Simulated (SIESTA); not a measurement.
Runs of SIESTA 5.4.2 on Ta2O5. The typed cell holds 7 atoms: a = 3.401 Å, b = 3.860 Å, c = 8.212 Å, α = 90.75°, β = 94.89°, γ = 90.12°. The cell comes from a database or a generator and needn't be the stable form of this composition.

```csv
task,level,potentials or basis,k mesh,gap on the mesh (eV),pressure (GPa),V0 of scaled cells (Å³/atom),B0 (GPa),largest force (eV/Å)
equation of state,LDA,"PseudoDojo 0.4 standard (LDA files), DZP (energy shift 0.003 Ry; two zetas on semicore shells)",6 × 5 × 3,-,-,14.80,210,-
band structure,PBEsol,"PseudoDojo 0.4 standard (PBEsol files), DZP (energy shift 0.003 Ry; two zetas on semicore shells)",8 × 7 × 4,2.28,(a),-,-,0.43
band structure,LDA,"PseudoDojo 0.4 standard (LDA files), DZP (energy shift 0.003 Ry; two zetas on semicore shells)",8 × 7 × 4,(c),-7.0,-,-,0.43
equation of state,PBEsol,"PseudoDojo 0.4 standard (PBEsol files), DZP (energy shift 0.003 Ry; two zetas on semicore shells)",6 × 5 × 3,-,-,15.15,(b),-
```

Alike in all rows: no spin polarisation; cell as given; smearing fermi-dirac 0.05 eV; grid cutoff 800 Ry; energy shift 0.003 Ry.

**Question.** Estimate the missing entries.

**Answer.** (a) -2.4; (b) 197; (c) 2.24.

Caveats: short orbitals over semicore shells can move pressures by several GPa; the basis of atomic orbitals isn't converged, which shifts pressures, moduli and gaps; the cell was scaled at fixed shape and fractional positions, which overstates the stiffness of a crystal with free parameters, most of all of layers and chains (some runs); spin-orbit coupling is left out, which moves the levels of the heavy elements (some runs).

A k mesh can miss the band edges, and the runs leave out spin-orbit coupling on Ta.

Not every run made on this cell is shown here.

Wall time of the runs with 7 atoms in the input: LDA band structure, 5.2 min; PBEsol band structure, 5.3 min; PBEsol equation of state, 35 min; LDA equation of state, 35 min. They ran on one thread of Intel Xeon at 2.5 GHz (Skylake/Cascade Lake). The times give a sense of scale, and aren't a controlled comparison. The hosts were shared, so the times are rough.
